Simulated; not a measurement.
## ZnNi: enthalpy against pressure

ZnNi, P4/mmm, a = 2.713 Å, c = 3.280 Å. The structure is a COD entry; whether it is the stable form wasn't checked. The program: PBE, PAW, 420 eV, Γ-centred 16×16×14 mesh on 2 atoms, Gaussian smearing 0.10 eV; no spin polarisation. Cell and atoms are relaxed at each pressure, and no other structure is tried, so the rows at high pressure may lie past a change of phase. y is the enthalpy over the state at zero pressure; there V0 = 12.073 Å³/atom. The pressures are the targets, met within 0.05 GPa.

```tsv
P (GPa)	y (eV/atom)
-2.0	-0.1517
0.0	0.0000
2.0	0.1497
5.0	0.3707
10.0	0.7308
20.0	?
40.0	2.7317
```

Problem. Fit y = c1 P + c2 P² + c3 P³ to the other rows, say what c1 and c2 mean, and predict the missing value.

Solution. Least squares on the rows shown. y = 0.075322 P − 0.00024083 P² + 1.6270×10⁻⁶ P³. Since dH/dP = V, c1 is V0: 0.075322 eV/GPa × 160.2 = 12.067 Å³ against 12.073; c2 = −V0/(2B0) gives B0 = 156 GPa, where a Birch–Murnaghan fit to the volumes of the same runs (not shown) gives 147 GPa: a cubic over this range folds the higher terms into c2. At P = 20.0 the fit asked for gives 1.4231 eV/atom. The run gave 1.4246 eV/atom, so the fit is 0.0015 eV/atom too low, 0.052 % of the span of the series, against an rms of 0.00006 eV/atom on the fitted rows. With a term in P⁴ added, a fit to the same known rows predicts 1.4253 eV/atom, a smaller miss on the other side.

Timing: 7 of the runs behind this (inputs of 2 atoms) took 26 to 56 s of wall time each (median 34 s), on 1 to 2 threads of Arm Neoverse N1 (where recorded). For example: PBE cell relaxation, 56 s on 2 threads. Launch command of the longest: `dft run input.yaml --threads 2 --pin off --max-ram 5120MiB --backend cpu --events-out ev --progress --plain --runs-dir out`. Some hosts were shared with other jobs. The program was a development build.
